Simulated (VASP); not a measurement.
A run of VASP 6.6.1 is set up as follows.

File INCAR:

```
PREC     = Accurate       # precision mode
ENCUT    = 520            # plane-wave cutoff, eV
EDIFF    = 1E-7           # SCF threshold, eV
ISMEAR   = 0              # smearing method
SIGMA    = 0.1            # smearing width, eV
LREAL    = False          # projectors in reciprocal space
LASPH    = True           # aspherical terms in the spheres
NELM     = 100            # most SCF steps
ALGO     = Normal         # electronic algorithm
ISIF     = 2              # what is computed and relaxed
LWAVE    = False          # write WAVECAR
LCHARG   = True           # write CHGCAR
GGA      = PE             # functional
LELF     = True           # ELF
LVHAR    = True         
NBANDS   = 28             # bands
```

Contents of KPOINTS:

```
Automatic mesh
0
Gamma
  6 6 6
```

File POSCAR:

```
LiBO2
1.0
   -2.0885234319      2.0885234319      3.2628973725
    2.0885234319     -2.0885234319      3.2628973725
    2.0885234319      2.0885234319     -3.2628973725
Li B O
2 2 4
Direct
    0.2500000000      0.7500000000      0.5000000000
    0.5000000000      0.5000000000      0.0000000000
    0.7500000000      0.2500000000      0.5000000000
    0.0000000000      0.0000000000      0.0000000000
    0.7155922000      0.6250000000      0.5905922000
    0.3750000000      0.9655922000      0.0905922000
    0.8750000000      0.2844078000      0.9094078000
    0.0344078000      0.1250000000      0.4094078000
```

Potentials or basis: VASP PAW PBE potentials, release 64 (Li_sv, B, O).

Launch:

```sh
$ cat potpaw_PBE.64/Li_sv/POTCAR potpaw_PBE.64/B/POTCAR potpaw_PBE.64/O/POTCAR > POTCAR
$ mpirun -np 1 vasp_std > vasp.out
```

Task: Predict the largest force.

Result: 0.138 eV/Å.

Task: What does it give for the band gap on the k mesh?

Result: 7.35 eV, indirect (least direct gap 7.48 eV).

Forces on the atoms (eV/Å):
```
Li   0.000  0.000  0.000
Li   0.000  0.000  0.000
B    0.000  0.000  0.000
B    0.000  0.000  0.000
O    0.000 -0.138  0.000
O   -0.138  0.000  0.000
O    0.138  0.000  0.000
O    0.000  0.138  0.000
```

 As with any semilocal functional, this PBE gap is likely too small.

The PBE single point behind this (8 atoms in its input) needed 26 s of wall time on one MPI rank of Intel Xeon 6975P-C (Granite Rapids). The host was shared, so the time is rough.
